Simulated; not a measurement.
# Bulk modulus against equilibrium volume per atom in crystals of space group P6_3mc

Results calculated with an electronic-structure code, not measured. Energy against volume at fixed shape and fractional coordinates by the named method, from the given cell, third-order Birch-Murnaghan fit where the minimum lies in the range, no spin or spin-orbit, a sheet repeats along a, b.

Settings of every row: method PBE; periodic directions 3; potentials PAW; wave cutoff 420 eV.

Limits: cells from prototypes or lists of computed structures, which needn't be the stable phases (all rows); cells and atoms come from relaxations with PBE.

Each row is one crystal in space group P6_3mc (No. 186) with 4 atoms in the cell and the same ratio of atoms; x is the equilibrium volume per atom, y the bulk modulus.

```
row  formula  k mesh  smearing width (eV)  equilibrium volume per atom (Å³)  bulk modulus (GPa)
  1      MgO   9x9x4                    0                            12.184               115.1
  2      MgS   6x6x4                    0                            23.103                55.2
  3     MgSe   6x6x4                    0                            26.935                44.9
  4     HgSe   6x6x4                 0.02                            30.723                42.1
  5      PbS   6x6x4                    0                            33.028                41.0
  6     CdTe   6x6x4                    0                            36.275                   ?
  7     PbSe   6x6x4                    0                            36.786                36.0
  8     HgTe   6x6x4                 0.02                            36.862                33.8
```

Question: what bulk modulus should CdTe (row 6) have?

Worked estimate. Within a structure type the bulk modulus often falls roughly as a power of the volume, so take logarithms of both. The shown rows have ln x = 2.500, 3.140, 3.293, 3.425, 3.497, 3.605, 3.607 and ln y = 4.746, 4.011, 3.804, 3.740, 3.714, 3.584, 3.520. The means are 3.295 and 3.874; the sums about them are S_xx = 0.9072 and S_xy = -0.9644, so the exponent is -1.06, and the standard deviation about the line is 5 %. Row 6 has ln x = 3.591, so ln y = 3.874 − 1.06 × (3.591 − 3.295) = 3.560 and y = 35.2 GPa.

The calculation gave 35.0 GPa. The line lies 0.2 GPa too high, within two standard deviations. The line sums up these rows, a set chosen because a line describes it; it is no law, within this structure type or beyond it.

Time and hardware: 40 timed runs behind this (PBE single point; inputs of 4 atoms) took 1.4 to 6 s of wall time each (median 3.4 s), on 2 threads of Arm Neoverse V1 or Arm Neoverse V2. Launch command: `dft run input.yaml --threads 2 --pin off --max-ram 2764MiB --backend cpu --events-out ev --progress --plain --runs-dir out`. The hosts were shared with other jobs. The program was a development build.
